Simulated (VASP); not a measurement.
Write the native input for VASP 6.6.1 that does the following.

| Item | Value |
| --- | --- |
| Task | relaxation of cell and atoms |
| Functional | PBE |
| Potentials or basis | VASP PAW PBE potentials, release 64 (Bi_d, Te, Se) |
| Cutoff | 600 eV |
| k mesh | 9 × 9 × 7 |
| Occupations | gaussian, width 0.03 eV |
| Spin | no spin polarisation |
| Further INCAR settings | ALGO = Normal; EDIFF = 1e-06; IBRION = 2; EDIFFG = -0.01; NSW = 90; ISIF = 3 |

The structure of Bi2Te2Se lies in POSCAR:

```
Bi2Te2Se
1.0
    2.1609687617      1.2476358963     10.5855712543
   -2.1609687617      1.2476358963     10.5855712543
    0.0000000000     -2.4952717926     10.5855712543
Bi Te Se
2 2 1
Direct
    0.6082787600      0.6082787600      0.6082787600
    0.3917212400      0.3917212400      0.3917212400
    0.2195951300      0.2195951300      0.2195951300
    0.7804048700      0.7804048700      0.7804048700
    0.0000000000      0.0000000000      0.0000000000
```

The cell is a database's computed one.

One way to write it, as run:

INCAR

```
ALGO     = Normal         # electronic algorithm
EDIFF    = 1E-6           # SCF threshold, eV
EDIFFG   = -0.01          # ionic threshold
ENCUT    = 600            # plane-wave cutoff, eV
GGA      = PE             # functional
IBRION   = 2              # ionic algorithm
ISIF     = 3              # what is computed and relaxed
ISMEAR   = 0              # smearing method
KPAR     = 2            
LASPH    = T              # aspherical terms in the spheres
LCHARG   = F              # write CHGCAR
LREAL    = F              # projectors in reciprocal space
LWAVE    = F              # write WAVECAR
NELM     = 80             # most SCF steps
NSW      = 90             # ionic steps
PREC     = Accurate       # precision mode
SIGMA    = 0.03           # smearing width, eV
```

KPOINTS

```
k-points
0
Gamma
  9 9 7
```

Potentials or basis: VASP PAW PBE potentials, release 64 (Bi_d, Te, Se).

Launch:

```console
$ cat potpaw_PBE.64/Bi_d/POTCAR potpaw_PBE.64/Te/POTCAR potpaw_PBE.64/Se/POTCAR > POTCAR
$ mpirun -np 2 vasp_std > vasp.out
```

Results of the run:

```yaml
Relaxed_volume: 34.89 Å³/atom
Relaxed_cell: a = 10.932 Å, b = 10.932 Å, c = 10.932 Å, α = 22.96°, β = 22.96°, γ = 22.96°
Space_group_after_relaxing_to_0.05_Å: R-3m (No. 166)
Energy_gained_by_relaxing: 1.8 meV/atom
Ionic_steps: 6
Pressure_after_relaxing: 0.0 GPa
Largest_force_after_relaxing: 0.003 eV/Å
Band_gap_on_the_k_mesh: 0.46 eV, direct
```

Caveat: spin-orbit coupling is left out, which as a rule narrows the gap of such compounds by several tenths of an eV; an odd mesh through Γ misses points on the zone boundary, where band edges often lie.

Run time: 2.9 h on 2 MPI ranks on Intel(R) Xeon(R) Platinum 8259CL CPU @ 2.50GHz (Skylake/Cascade Lake), on a shared host, peak memory 2.1 GiB a rank.
